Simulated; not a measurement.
# Nb2N: further runs on a relaxed guess, part 2 of 2

The task, for Nb2N: compute bands, density of states and charges, tighten the relaxation, test it by its phonons and get its elastic tensor.

DFT PBE, scalar-relativistic, plane waves, PAW. Earlier steps stand in the parts before.

### Step 5. Elastic constants, atoms relaxed

The input, input.yaml:

```yaml
crystal:
  lattice:
    - [3.1402627417, -2.9e-09, 0.0]
    - [-1.5701313684, 2.7195473103, 0.0]
    - [0.0, 0.0, 4.8511311781]
  atoms:
    - { symbol: Nb, position: [0.6666666667, 0.3333333333, 0.2529549724] }
    - { symbol: Nb, position: [0.3333333333, 0.6666666667, 0.7470450276] }
    - { symbol: "N", position: [0.0, 0.0, 0.5] }
basis:
  ecutwfc: 420
kpoints:
  mp_grid: { grid: [18, 18, 10] }
hamiltonian:
  xc: pbe
scf:
  occupations: { method: fermi_dirac, width: 0.15 }
output:
  forces: true
  stress: true
  eigenvalues: true
elastic:
  mode: relaxed_ion
  amplitude: 0.005
  stencil: two_point
```

The run is started by

```console
dft run input.yaml --threads 1 --pin off --max-ram 2560MiB --backend cpu --events-out ev --progress --plain --runs-dir out
```

Output:

```text
Warning: RAYON_NUM_THREADS=1 ignored (pool sized by the plan → 1); use --threads N
band count auto-derived: 22 (N_el = 31.0; filled up to band 16; 20 by the electrons, moments and atoms)
Engine: dft, aarch64-unknown-linux-gnu
Pseudopotentials: kind: paw
Pseudopotential: Nb, paw, valence charge 13, recommended cutoff 420 eV (normal), Nb.paw
Pseudopotential: N, paw, valence charge 5, recommended cutoff 420 eV (normal), N.paw
Functional definition: PBE
  parameter kappa = 0.804
  parameter beta = 0.06672455060314922
  exchange = pbe_x(kappa = kappa, mu = beta*pi^2/3)
  correlation = pbe_c(beta = beta)
Crystal: 3 atoms, lattice volume = 41.429 Å³
Basis set: ecut = 420 eV, 797 PW (Γ), exchange–correlation on 48×48×72 points (8 copies of the dense FFT grid, shifted against one another)
Bands: 22, of which v1, the nominal top of the filled ones, is band 16 counted from 1 (15 counted from 0)
Symmetry: 12 space group operations
Space group: P-3m1 (ITA 164), of the structure as read, at distance tolerance 3.5e-5 Å
k-points: 330 of 3240
Non-local potential: Nb, projectors of the file, l = 0: 3, l = 1: 2, l = 2: 2, l = 3: 1
Non-local potential: N, projectors of the file, l = 0: 2, l = 1: 2, l = 2: 1
PAW form: soft (Blöchl's): semilocal exchange-correlation on the pseudo side does not see the compensation charge
PAW one-centre angular grid: Nb, 590 points (default); XC on 64 Gauss nodes
PAW one-centre angular grid: N, 110 points (default); XC on 64 Gauss nodes
Initial density: superposition of atomic densities (neutral atoms: chi_scale 0, normalization atom), corrected by the library's trained network
Initial wavefunctions: pseudopotential atomic-orbital guess
Functional: x = pbe(κ = 0.804, μ = 0.2195149727645171), c = pbe(β = 0.06672455060314922)
SCF iter   1: F=—  HF=-9491.059011 eV  |F-HF|=—  |Δ(HF+E_count)|=         —  Δρ=4.80e-3  dr2=4.92e-3  ethr=1.77e-3  ⟨swp⟩=5.0  Hψ=31907  notcnv=0
preconditioner: auto → Kerker (q_TF=auto, 2.600 Å⁻¹)  [metal: Δε(μ)=0.005 eV  Ē_g=8.156 eV  σ=0.150 eV  W_gap=0.01  n_scr=10 (ndim 8)  ℏωp=22.3 eV  f_vac=0.000  D(μ)=1.30/eV (n_scr^D=8)]
SCF iter   2: F=—  HF=-9491.058519 eV  |F-HF|=—  |Δ(HF+E_count)|=   4.92e-4  Δρ=2.79e-3  dr2=1.94e-3  ethr=1.59e-5  ⟨swp⟩=1.0  Hψ=9932  notcnv=0
SCF iter   3: F=—  HF=-9491.058589 eV  |F-HF|=—  |Δ(HF+E_count)|=   7.00e-5  Δρ=4.09e-4  dr2=5.84e-5  ethr=6.25e-6  ⟨swp⟩=2.5  Hψ=9497  notcnv=0
SCF iter   4: F=—  HF=-9491.058592 eV  |F-HF|=—  |Δ(HF+E_count)|=   2.87e-6  Δρ=9.73e-5  dr2=4.73e-6  ethr=1.88e-7  ⟨swp⟩=2.4  Hψ=10173  notcnv=0
SCF iter   5: F=—  HF=-9491.058591 eV  |F-HF|=—  |Δ(HF+E_count)|=   6.75e-7  Δρ=2.36e-5  dr2=2.79e-7  ethr=1.52e-8  ⟨swp⟩=2.1  Hψ=8085  notcnv=0
SCF iter   6: F=—  HF=-9491.058591 eV  |F-HF|=—  |Δ(HF+E_count)|=   6.56e-7  Δρ=5.26e-6  dr2=1.34e-8  ethr=9.00e-10  ⟨swp⟩=2.0  Hψ=8446  notcnv=0
SCF iter   7: F=—  HF=-9491.058591 eV  |F-HF|=—  |Δ(HF+E_count)|=  8.39e-10  Δρ=9.01e-7  dr2=3.17e-10  ethr=4.33e-11  ⟨swp⟩=2.0  Hψ=9003  notcnv=0
SCF iter   8: F=—  HF=-9491.058591 eV  |F-HF|=—  |Δ(HF+E_count)|=  9.09e-12  Δρ=1.92e-7  dr2=1.51e-11  ethr=1.02e-12  ⟨swp⟩=2.1  Hψ=10288  notcnv=0
SCF iter   9: F=—  HF=-9491.058591 eV  |F-HF|=—  |Δ(HF+E_count)|=  1.82e-12  Δρ=3.92e-8  dr2=8.89e-13  ethr=4.88e-14 (applied; sched 1.00e-12)  ⟨swp⟩=2.6  Hψ=11090  notcnv=0
SCF iter  10: F=-9491.058591 eV  HF=-9491.058591 eV  |F-HF|=1.82e-12  |Δ(HF+E_count)|=  5.46e-12  Δρ=8.09e-9  dr2=2.28e-14  ethr=1.00e-12  ⟨swp⟩=4.0  Hψ=22822  notcnv=0
SCF 1 converged in 10 iterations: F = -9491.058591 eV  dr2 = 2.28e-14
Crystal: 3 atoms, lattice volume = 41.222 Å³
Symmetry: 4 space group operations
k-points: 866 of 3240
Initial density: handed on by an earlier stage of this run
Initial wavefunctions: pseudopotential atomic-orbital guess (no wavefunctions were taken with the density)
iter 1 solved again at ethr=7.87e-5 eV; its pass at ethr=3.10e-3 eV (dr2=2.44e-2 eV) is discarded
SCF iter   1: F=—  HF=-9491.067517 eV  |F-HF|=—  |Δ(HF+E_count)|=         —  Δρ=8.81e-3  dr2=2.40e-2  ethr=7.87e-5  ⟨swp⟩=1.3  Hψ=104634  notcnv=0
preconditioner: auto → Kerker (q_TF=auto, 2.602 Å⁻¹)  [metal: Δε(μ)=0.001 eV  Ē_g=8.229 eV  σ=0.150 eV  W_gap=0.00  n_scr=10 (ndim 8)  ℏωp=22.4 eV  f_vac=0.000  D(μ)=1.29/eV (n_scr^D=8)]
SCF iter   2: F=—  HF=-9491.059672 eV  |F-HF|=—  |Δ(HF+E_count)|=   7.85e-3  Δρ=4.31e-3  dr2=6.21e-3  ethr=7.74e-5  ⟨swp⟩=2.0  Hψ=31912  notcnv=0
SCF iter   3: F=—  HF=-9491.057148 eV  |F-HF|=—  |Δ(HF+E_count)|=   2.52e-3  Δρ=3.94e-4  dr2=5.61e-5  ethr=2.00e-5  ⟨swp⟩=2.0  Hψ=32583  notcnv=0
SCF iter   4: F=—  HF=-9491.057155 eV  |F-HF|=—  |Δ(HF+E_count)|=   7.68e-6  Δρ=6.79e-5  dr2=2.11e-6  ethr=1.81e-7  ⟨swp⟩=2.6  Hψ=29994  notcnv=0
SCF iter   5: F=—  HF=-9491.057155 eV  |F-HF|=—  |Δ(HF+E_count)|=   3.30e-7  Δρ=1.36e-5  dr2=7.01e-8  ethr=6.81e-9  ⟨swp⟩=2.4  Hψ=33192  notcnv=0
SCF iter   6: F=—  HF=-9491.057155 eV  |F-HF|=—  |Δ(HF+E_count)|=   1.04e-9  Δρ=2.40e-6  dr2=1.71e-9  ethr=2.26e-10  ⟨swp⟩=2.2  Hψ=29152  notcnv=0
SCF iter   7: F=—  HF=-9491.057155 eV  |F-HF|=—  |Δ(HF+E_count)|=  2.98e-10  Δρ=3.87e-7  dr2=5.73e-11  ethr=5.51e-12  ⟨swp⟩=2.4  Hψ=25269  notcnv=0
SCF iter   8: F=—  HF=-9491.057155 eV  |F-HF|=—  |Δ(HF+E_count)|=  1.82e-12  Δρ=8.05e-8  dr2=2.89e-12  ethr=1.85e-13 (applied; sched 1.00e-12)  ⟨swp⟩=2.8  Hψ=32674  notcnv=0
SCF iter   9: F=—  HF=-9491.057155 eV  |F-HF|=—  |Δ(HF+E_count)|=  1.82e-12  Δρ=1.67e-8  dr2=1.27e-13  ethr=9.34e-15 (applied; sched 1.00e-12)  ⟨swp⟩=2.2  Hψ=24103  notcnv=0
SCF iter  10: F=-9491.057155 eV  HF=-9491.057155 eV  |F-HF|=3.64e-12  |Δ(HF+E_count)|=    0.00e0  Δρ=2.61e-9  dr2=3.22e-15  ethr=1.00e-12  ⟨swp⟩=4.0  Hψ=53298  notcnv=0
SCF 2 converged in 10 iterations: F = -9491.057155 eV  dr2 = 3.22e-15
relax step   1: F+E_penalty+E_count = -9491.05715511 eV  Δ(F+E_penalty+E_count) = +0.000e0 eV  max|allowed force component| = 5.265e-2 eV/Å  Δτ_max = 0.0000 Å  (10 SCF iters, accepted)
Initial wavefunctions: those handed on with the density
iter 1 solved again at ethr=1.23e-6 eV; its pass at ethr=3.10e-3 eV (dr2=3.80e-4 eV) is discarded
SCF iter   1: F=—  HF=-9491.057299 eV  |F-HF|=—  |Δ(HF+E_count)|=         —  Δρ=6.69e-4  dr2=3.78e-4  ethr=1.23e-6  ⟨swp⟩=1.0  Hψ=77337  notcnv=0
preconditioner: auto → Kerker (q_TF=auto, 2.602 Å⁻¹)  [metal: Δε(μ)=0.000 eV  Ē_g=8.181 eV  σ=0.150 eV  W_gap=0.00  n_scr=10 (ndim 8)  ℏωp=22.4 eV  f_vac=0.000  D(μ)=1.31/eV (n_scr^D=8)]
SCF iter   2: F=—  HF=-9491.057258 eV  |F-HF|=—  |Δ(HF+E_count)|=   4.10e-5  Δρ=3.72e-4  dr2=1.52e-4  ethr=1.22e-6  ⟨swp⟩=1.0  Hψ=19052  notcnv=0
SCF iter   3: F=—  HF=-9491.057228 eV  |F-HF|=—  |Δ(HF+E_count)|=   3.03e-5  Δρ=6.68e-5  dr2=5.00e-6  ethr=4.92e-7  ⟨swp⟩=2.0  Hψ=22878  notcnv=0
SCF iter   4: F=—  HF=-9491.057235 eV  |F-HF|=—  |Δ(HF+E_count)|=   6.72e-6  Δρ=1.30e-5  dr2=6.57e-8  ethr=1.61e-8  ⟨swp⟩=2.0  Hψ=23563  notcnv=0
SCF iter   5: F=—  HF=-9491.057234 eV  |F-HF|=—  |Δ(HF+E_count)|=   2.39e-7  Δρ=2.47e-6  dr2=2.60e-9  ethr=2.12e-10  ⟨swp⟩=2.0  Hψ=26170  notcnv=0
SCF iter   6: F=—  HF=-9491.057234 eV  |F-HF|=—  |Δ(HF+E_count)|=  2.89e-10  Δρ=5.57e-7  dr2=1.34e-10  ethr=8.40e-12  ⟨swp⟩=2.2  Hψ=23765  notcnv=0
SCF iter   7: F=—  HF=-9491.057234 eV  |F-HF|=—  |Δ(HF+E_count)|=  3.09e-11  Δρ=1.19e-7  dr2=4.93e-12  ethr=4.32e-13 (applied; sched 1.00e-12)  ⟨swp⟩=2.4  Hψ=23954  notcnv=0
SCF iter   8: F=—  HF=-9491.057234 eV  |F-HF|=—  |Δ(HF+E_count)|=  3.64e-12  Δρ=1.91e-8  dr2=1.13e-13  ethr=1.59e-14 (applied; sched 1.00e-12)  ⟨swp⟩=2.9  Hψ=31492  notcnv=0
SCF iter   9: F=-9491.057234 eV  HF=-9491.057234 eV  |F-HF|=0.00e0  |Δ(HF+E_count)|=  3.64e-12  Δρ=3.17e-9  dr2=3.18e-15  ethr=1.00e-12  ⟨swp⟩=4.0  Hψ=51549  notcnv=0
SCF 3 converged in 9 iterations: F = -9491.057234 eV  dr2 = 3.18e-15
relax step   2: F+E_penalty+E_count = -9491.05723431 eV  Δ(F+E_penalty+E_count) = -7.920e-5 eV  max|allowed force component| = 3.145e-2 eV/Å  Δτ_max = 0.0037 Å  (9 SCF iters, accepted)
SCF iter   1: F=—  HF=-9491.057280 eV  |F-HF|=—  |Δ(HF+E_count)|=         —  Δρ=2.50e-4  dr2=5.27e-5  ethr=1.70e-6  ⟨swp⟩=5.4  Hψ=56004  notcnv=0
preconditioner: auto → Kerker (q_TF=auto, 2.602 Å⁻¹)  [metal: Δε(μ)=0.001 eV  Ē_g=8.189 eV  σ=0.150 eV  W_gap=0.00  n_scr=10 (ndim 8)  ℏωp=22.4 eV  f_vac=0.000  D(μ)=1.30/eV (n_scr^D=8)]
SCF iter   2: F=—  HF=-9491.057282 eV  |F-HF|=—  |Δ(HF+E_count)|=   2.83e-6  Δρ=1.39e-4  dr2=2.12e-5  ethr=1.70e-7  ⟨swp⟩=1.0  Hψ=25980  notcnv=0
SCF iter   3: F=—  HF=-9491.057277 eV  |F-HF|=—  |Δ(HF+E_count)|=   4.84e-6  Δρ=2.56e-5  dr2=6.86e-7  ethr=6.84e-8  ⟨swp⟩=2.0  Hψ=23049  notcnv=0
SCF iter   4: F=—  HF=-9491.057278 eV  |F-HF|=—  |Δ(HF+E_count)|=   7.26e-7  Δρ=4.57e-6  dr2=9.08e-9  ethr=2.21e-9  ⟨swp⟩=2.0  Hψ=24437  notcnv=0
SCF iter   5: F=—  HF=-9491.057278 eV  |F-HF|=—  |Δ(HF+E_count)|=  7.84e-10  Δρ=1.11e-6  dr2=4.81e-10  ethr=2.93e-11  ⟨swp⟩=2.0  Hψ=26669  notcnv=0
SCF iter   6: F=—  HF=-9491.057278 eV  |F-HF|=—  |Δ(HF+E_count)|=  5.64e-11  Δρ=2.19e-7  dr2=2.16e-11  ethr=1.55e-12  ⟨swp⟩=2.3  Hψ=25281  notcnv=0
SCF iter   7: F=—  HF=-9491.057278 eV  |F-HF|=—  |Δ(HF+E_count)|=    0.00e0  Δρ=4.90e-8  dr2=8.15e-13  ethr=6.96e-14 (applied; sched 1.00e-12)  ⟨swp⟩=2.3  Hψ=23138  notcnv=0
SCF iter   8: F=-9491.057278 eV  HF=-9491.057278 eV  |F-HF|=1.82e-12  |Δ(HF+E_count)|=    0.00e0  Δρ=8.71e-9  dr2=2.49e-14  ethr=1.00e-12  ⟨swp⟩=4.0  Hψ=61966  notcnv=0
SCF 4 converged in 8 iterations: F = -9491.057278 eV  dr2 = 2.49e-14
relax step   3: F+E_penalty+E_count = -9491.05727822 eV  Δ(F+E_penalty+E_count) = -4.391e-5 eV  max|allowed force component| = 1.141e-3 eV/Å  Δτ_max = 0.0014 Å  (8 SCF iters, accepted)
[... 16 lines left out ...]
relax step   4: F+E_penalty+E_count = -9491.05727838 eV  Δ(F+E_penalty+E_count) = -1.622e-7 eV  max|allowed force component| = 4.019e-4 eV/Å  Δτ_max = 0.0001 Å  (10 SCF iters, accepted)
SCF iter   1: F=—  HF=-9491.057270 eV  |F-HF|=—  |Δ(HF+E_count)|=         —  Δρ=7.62e-6  dr2=9.46e-9  ethr=2.93e-10  ⟨swp⟩=6.4  Hψ=97339  notcnv=0
SCF iter   2: F=—  HF=-9491.057278 eV  |F-HF|=—  |Δ(HF+E_count)|=   8.44e-6  Δρ=4.51e-6  dr2=3.66e-9  ethr=3.05e-11  ⟨swp⟩=2.0  Hψ=28809  notcnv=0
SCF iter   3: F=—  HF=-9491.057278 eV  |F-HF|=—  |Δ(HF+E_count)|=  1.20e-10  Δρ=5.02e-7  dr2=4.58e-11  ethr=1.18e-11  ⟨swp⟩=1.0  Hψ=19052  notcnv=0
SCF iter   4: F=—  HF=-9491.057278 eV  |F-HF|=—  |Δ(HF+E_count)|=  1.09e-11  Δρ=1.01e-7  dr2=3.43e-12  ethr=1.48e-13 (applied; sched 1.00e-12)  ⟨swp⟩=2.0  Hψ=25702  notcnv=0
SCF iter   5: F=—  HF=-9491.057278 eV  |F-HF|=—  |Δ(HF+E_count)|=  1.82e-12  Δρ=3.23e-8  dr2=2.19e-13  ethr=1.11e-14 (applied; sched 1.00e-12)  ⟨swp⟩=2.6  Hψ=27784  notcnv=0
iter 6 did not close the SCF: its close was put off for the readings that it lacked (scf_convergence_deferred on its scf_iter line)
SCF iter   6: F=-9491.057278 eV  HF=-9491.057278 eV  |F-HF|=3.64e-12  |Δ(HF+E_count)|=  1.82e-12  Δρ=8.20e-9  dr2=2.06e-14  ethr=7.05e-16 (applied; sched 1.00e-12)  ⟨swp⟩=2.3  Hψ=23407  notcnv=0
iter 7 did not close the SCF: its close was put off for the readings that it lacked (scf_convergence_deferred on its scf_iter line)
SCF iter   7: F=-9491.057278 eV  HF=-9491.057278 eV  |F-HF|=1.82e-12  |Δ(HF+E_count)|=  1.82e-12  Δρ=1.02e-9  dr2=5.27e-16  ethr=3.23e-16 (applied; sched 1.00e-12)  ⟨swp⟩=1.0  Hψ=19052  notcnv=0
iter 8 did not close the SCF: its close was put off for the readings that it lacked (scf_convergence_deferred on its scf_iter line)
SCF iter   8: F=-9491.057278 eV  HF=-9491.057278 eV  |F-HF|=1.82e-12  |Δ(HF+E_count)|=  3.64e-12  Δρ=2.53e-10  dr2=3.43e-17  ethr=3.23e-16 (applied; sched 1.00e-12)  ⟨swp⟩=1.0  Hψ=19052  notcnv=0
iter 9 did not close the SCF: its close was put off for the readings that it lacked (scf_convergence_deferred on its scf_iter line)
SCF iter   9: F=-9491.057278 eV  HF=-9491.057278 eV  |F-HF|=1.82e-12  |Δ(HF+E_count)|=    0.00e0  Δρ=6.05e-11  dr2=1.16e-18  ethr=3.23e-16 (applied; sched 1.00e-12)  ⟨swp⟩=1.0  Hψ=19052  notcnv=0
SCF iter  10: F=-9491.057278 eV  HF=-9491.057278 eV  |F-HF|=0.00e0  |Δ(HF+E_count)|=    0.00e0  Δρ=1.74e-11  dr2=1.68e-19  ethr=1.00e-12  ⟨swp⟩=1.0  Hψ=41568  notcnv=0
SCF 6 converged in 10 iterations: F = -9491.057278 eV  dr2 = 1.68e-19
relax step   5: F+E_penalty+E_count = -9491.05727840 eV  Δ(F+E_penalty+E_count) = -2.317e-8 eV  max|allowed force component| = 2.564e-7 eV/Å  Δτ_max = 0.0001 Å  (10 SCF iters, accepted)
iter 1 solved again at ethr=1.00e-12 eV; its pass at ethr=3.10e-3 eV (dr2=7.30e-12 eV) is discarded
SCF iter   1: F=—  HF=-9491.057270 eV  |F-HF|=—  |Δ(HF+E_count)|=         —  Δρ=3.34e-7  dr2=7.59e-12  ethr=1.00e-12  ⟨swp⟩=1.2  Hψ=79728  notcnv=0
SCF iter   2: F=—  HF=-9491.057278 eV  |F-HF|=—  |Δ(HF+E_count)|=   8.44e-6  Δρ=1.54e-7  dr2=1.74e-12  ethr=2.45e-14 (applied; sched 1.00e-12)  ⟨swp⟩=3.2  Hψ=43199  notcnv=0
SCF iter   3: F=—  HF=-9491.057278 eV  |F-HF|=—  |Δ(HF+E_count)|=    0.00e0  Δρ=1.05e-7  dr2=7.63e-13  ethr=5.63e-15 (applied; sched 1.00e-12)  ⟨swp⟩=1.0  Hψ=19052  notcnv=0
SCF iter   4: F=—  HF=-9491.057278 eV  |F-HF|=—  |Δ(HF+E_count)|=    0.00e0  Δρ=5.79e-8  dr2=2.22e-13  ethr=2.46e-15 (applied; sched 1.00e-12)  ⟨swp⟩=1.6  Hψ=19597  notcnv=0
SCF iter   5: F=—  HF=-9491.057278 eV  |F-HF|=—  |Δ(HF+E_count)|=  5.46e-12  Δρ=4.38e-8  dr2=1.29e-13  ethr=7.16e-16 (applied; sched 1.00e-12)  ⟨swp⟩=1.0  Hψ=19052  notcnv=0
iter 6 did not close the SCF: its close was put off for the readings that it lacked (scf_convergence_deferred on its scf_iter line)
SCF iter   6: F=-9491.057278 eV  HF=-9491.057278 eV  |F-HF|=1.82e-12  |Δ(HF+E_count)|=  5.46e-12  Δρ=3.61e-8  dr2=8.80e-14  ethr=4.17e-16 (applied; sched 1.00e-12)  ⟨swp⟩=1.0  Hψ=19052  notcnv=0
iter 7 did not close the SCF: its close was put off for the readings that it lacked (scf_convergence_deferred on its scf_iter line)
SCF iter   7: F=-9491.057278 eV  HF=-9491.057278 eV  |F-HF|=0.00e0  |Δ(HF+E_count)|=    0.00e0  Δρ=2.43e-8  dr2=4.03e-14  ethr=3.23e-16 (applied; sched 1.00e-12)  ⟨swp⟩=1.0  Hψ=19052  notcnv=0
iter 8 did not close the SCF: its close was put off for the readings that it lacked (scf_convergence_deferred on its scf_iter line)
SCF iter   8: F=-9491.057278 eV  HF=-9491.057278 eV  |F-HF|=1.82e-12  |Δ(HF+E_count)|=  1.82e-12  Δρ=1.36e-8  dr2=1.28e-14  ethr=3.23e-16 (applied; sched 1.00e-12)  ⟨swp⟩=1.0  Hψ=19052  notcnv=0
iter 9 did not close the SCF: its close was put off for the readings that it lacked (scf_convergence_deferred on its scf_iter line)
SCF iter   9: F=-9491.057278 eV  HF=-9491.057278 eV  |F-HF|=9.09e-12  |Δ(HF+E_count)|=  5.46e-12  Δρ=9.56e-9  dr2=6.35e-15  ethr=3.23e-16 (applied; sched 1.00e-12)  ⟨swp⟩=1.0  Hψ=19052  notcnv=0
Step cancelled. What follows is not a result of the run: it is the report of the last solve that finished, which converged after 10 SCF iterations.
Free energy (F): -9491.057278 eV
Harris-Foulkes:  -9491.057278 eV  (|F-HF|=0.00e0)
Internal energy: -9490.958512 eV  (E = F + TS)
E sigma→0 (E₀):  -9491.007895 eV
Entropy (-TS):   -0.098766 eV (-32.922 meV/atom)
Fermi energy:    18.228178 eV
--- Per-component energies (eV) ---
  E_band       = -117.043176
  E_kinetic    = 920.312731
  E_local      = -1579.298940  (includes V_loc(G=0)·N_el)
  E_nonlocal   = 282.045311
  E_hartree    = 498.114733
  E_xc         = -412.209646
  E_vxc        = -503.775707  (∫ρ·V_xc dr)
  E_paw        = -6272.890757  (= ΣΔE_a)
  E_vpaw       = -232.556148  (= ΣTr[D̂ρ^β])
  E_aug_tail   = 0.000112  (compensation charges beyond the density's cutoff)
  E_ewald      = -2927.032056
  E_smearing   = -0.098766  (= −TS)
  E_closure    = 0.000000  (closes the sum)
  Σ components = -9491.057278   (vs F -9491.057278, Δ=0.00e0)
--- Forces (eV/Å), atoms counted from 1 ---
  atom   1  Nb    -0.00000000    -0.00000003    -0.00000026
  atom   2  Nb     0.00000000     0.00000003     0.00000026
  atom   3  N      0.00000000     0.00000000     0.00000000
  max |Σ_I F_I| component: 1.58e-30 eV/Å
End of that report.
Error: SIGTERM received: cancelled by the caller after 9 completed SCF iterations
```

Run time: 3.8 min. Hardware: 1 thread of Arm Neoverse V2, shared host.

Time ran out before the run ended; nothing from it is used below.

### Step 6. Results

What follows sums up all 2 parts.

| quantity | value |
| --- | --- |
| gap | none (metal) |
| states at the Fermi level | 1.13 per eV per cell |
| Bader charges | Nb +0.85, N -1.70 e |

In words: There is no gap at this level. Of the projected weight within 0.25 eV of the Fermi level, the largest part is Nb 4d (93 %). Bader charges reach 1.7 e, so charge transfer in this metal is strong. The final runs have no spin polarisation, so a magnetic state may lie lower.
